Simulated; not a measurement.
The system is Te2Pd (Merenskyite).

```xyz
3
Lattice="4.0365 0.0000 0.0000 -2.0183 3.4957 0.0000 0.0000 0.0000 5.1262" Properties=species:S:1:pos:R:3 pbc="T T T"
Te    2.0183    1.1652    3.8446
Te    0.0000    2.3305    1.2815
Pd    0.0000    0.0000    0.0000
```

Program: an electronic-structure code. Alike in all runs: potentials or basis built-in PAW; cell as given; cutoff (eV) 420. Hardware: 2 threads of Intel(R) Xeon(R) Processor @ 2.50GHz (Skylake/Cascade Lake), on a shared host.

Q: Order these runs on this cell by their wall time, lowest first.
A. task single point; level PBE; spin off; k mesh 8 × 8 × 5; smearing gaussian 0.012 eV
B. task band structure; level PBEsol; spin SOC, no magnetisation; k mesh 6 × 6 × 4; smearing fermi-dirac 0.05 eV; points for each segment of the path 14
C. task band structure; level RPBE; spin off; k mesh 8 × 8 × 5; smearing fermi-dirac 0.05 eV; points for each segment of the path 14

A: A (8.7 s), C (27 s), B (160 s).
